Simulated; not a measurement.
Cu2S, 3 atoms in the cell. The typed cell holds 3 atoms: a = 3.927 Å, b = 3.927 Å, c = 3.927 Å, α = 60.00°, β = 60.00°, γ = 60.00°. The cell comes from a database or a generator and needn't be the stable form of this composition. The cell isn't the ideal one: atoms moved at random, drawn with an rms of 0.05 Å.

```yaml
Program: an electronic-structure code
Task: projected density of states
Functional: PBE
Dispersion: D4
Potentials_or_basis: PseudoDojo standard (LDA files)
Cutoff: 1252 eV
Density_cutoff: 5007 eV
k_mesh: 6 × 6 × 6
Occupations: gaussian, width 0.1 eV
Spin: no spin polarisation
```

Potentials or basis: PseudoDojo standard (LDA files).

The run is started by

```sh
$ dft run input.yaml --threads 2 --pin off --max-ram 5120MiB --backend cpu --events-out ev --progress --plain --runs-dir out
```

Hardware: 2 threads of Arm Neoverse V2 (shared host).

Q: How long does it take, and how much memory?

A: It took 81 s on 2 threads of Arm Neoverse V2, on a shared host, peak memory 1.2 GiB. Counts: scf iterations 8, plane waves 4285, k points 112, bands 29.
